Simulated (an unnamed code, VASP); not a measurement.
# RbCl: VASP beside the unnamed code

Contents of INCAR:

```
SYSTEM = RbCl
PREC = Accurate
ENCUT = 520
EDIFF = 1E-6
ISMEAR = 0
SIGMA = 0.01
LREAL = .False.
LASPH = .True.
NELM = 100
ALGO = Fast
ISIF = 2
LWAVE = .False.
LCHARG = .True.
GGA = PS
LELF = .True.
LVHAR = .True.
NBANDS = 15
```

The input KPOINTS:

```
regular mesh
0
Gamma
  3 3 3
  0 0 0
```

File POSCAR:

```
RbCl
1.0
    3.9359705100      0.0000000000      0.0000000000
    0.0000000000      3.9359705100      0.0000000000
    0.0000000000      0.0000000000      3.9359705100
Rb Cl
1 1
Direct
    0.0000000000      0.0000000000      0.0000000000
    0.5000000000      0.5000000000      0.5000000000
```

Input for the unnamed code:

```yaml
crystal:
  lattice:
    - [3.93597051, 0.0, 0.0]
    - [0.0, 3.93597051, 0.0]
    - [0.0, 0.0, 3.93597051]
  atoms:
    - { symbol: Rb, position: [0.0, 0.0, 0.0] }
    - { symbol: Cl, position: [0.5, 0.5, 0.5] }
basis:
  ecutwfc: 489.804952427784
  xc_grid: 2
kpoints:
  mp_grid:
    grid: [3, 3, 3]
    shift: [0.0, 0.0, 0.0]
  band_path:
    path:
      - [0.0, 0.0, 0.0]
      - [-0.012528583250608566, 0.0, 0.0]
      - [0.012528583250608566, 0.0, 0.0]
      - [0.0, -0.012528583250608566, 0.0]
      - [0.0, 0.012528583250608566, 0.0]
      - [0.0, 0.0, -0.012528583250608566]
      - [0.0, 0.0, 0.012528583250608566]
      - [0.012528583250608566, 0.012528583250608566, 0.0]
      - [0.012528583250608566, -0.012528583250608566, 0.0]
      - [-0.012528583250608566, 0.012528583250608566, 0.0]
      - [-0.012528583250608566, -0.012528583250608566, 0.0]
      - [0.012528583250608566, 0.0, 0.012528583250608566]
      - [0.012528583250608566, 0.0, -0.012528583250608566]
      - [-0.012528583250608566, 0.0, 0.012528583250608566]
      - [-0.012528583250608566, 0.0, -0.012528583250608566]
      - [0.0, 0.012528583250608566, 0.012528583250608566]
      - [0.0, 0.012528583250608566, -0.012528583250608566]
      - [0.0, -0.012528583250608566, 0.012528583250608566]
      - [0.0, -0.012528583250608566, -0.012528583250608566]
    npoints: 1
hamiltonian:
  xc: pbesol
scf:
  n_extra_bands: 2
  lower_state_search: standard
  mixing:
    algorithm: anderson
  occupations:
    method: fixed
```

Measurements of this composition are mostly on another form, of space group No. 225.

Alike in both runs: task single point; functional PBEsol; k mesh 3 × 3 × 3; no spin polarisation.

|  | VASP | unnamed code |
| --- | --- | --- |
| version | VASP 6.6.1 | unnamed code |
| potentials or method | VASP PAW PBE potentials, release 64 (Rb_sv, Cl) | plane waves, PAW |
| plane-wave cutoff (eV) | 520 | 490 |
| occupations | gaussian, width 0.01 eV | fixed |
| valence electrons in the cell | 16 | 16 |

|  | VASP | unnamed code | unnamed code less VASP |
| --- | --- | --- | --- |
| gap on the k mesh at the Fermi level (eV) | 4.85 | 4.85 | +0.001 |

Caveats: the k mesh is coarse (spacing up to 0.53 Å⁻¹), so the values aren't converged.
